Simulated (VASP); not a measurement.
## NdClO: equation of state with PBE

Crystal: NdClO.

```
Nd Cl O
1.0
     4.01800    0.00000    0.00000
     0.00000    4.01800    0.00000
     0.00000    0.00000    6.78200
Nd Cl O
2 2 2
Direct
  0.50000 0.00000 0.82000
  0.00000 0.50000 0.18000
  0.50000 0.00000 0.36000
  0.00000 0.50000 0.64000
  0.50000 0.50000 0.00000
  0.00000 0.00000 0.00000
```

```yaml
Program: VASP 6.6.1
Task: equation of state
Functional: PBE
Potentials_or_basis: VASP PAW PBE potentials, release 64 (Nd, Cl, O)
Cutoff: 520 eV
k_mesh: 7 × 7 × 4
Occupations: fermi-dirac, width 0.05 eV
Spin: collinear spin, ferromagnetic start
Starting_moments: "[3.0, 3.0, 0.0, 0.0, 0.0, 0.0] μB"
Further_INCAR_settings: ALGO = Normal; EDIFF = 1e-07; NBANDS = 40
```

The equilibrium volume is 18.26 Å³/atom. The bulk modulus at fixed shape and positions is 93 GPa. The pressure derivative of the bulk modulus is 4.3.

Energy against volume, from the lowest point:
| volume (Å³/atom) | energy (meV/atom) |
| --- | --- |
| 17.154 | 21.70 |
| 17.519 | 9.36 |
| 17.883 | 2.31 |
| 18.248 | 0.00 |
| 18.613 | 1.97 |
| 18.978 | 7.79 |
| 19.343 | 17.04 |

All runs of the series together: 41 min on 1 thread of Intel(R) Xeon(R) Platinum 8488C (Sapphire Rapids), on a shared host.

Caveat: the magnetic or orbital state may not be the lowest; the cell was scaled at fixed shape and fractional positions, which overstates the stiffness of a crystal with free parameters, most of all of layers and chains; without U or exact exchange the f levels are misplaced, which can close gaps and shift moments and volumes. The state reached can hang on the start; a lower one may exist.
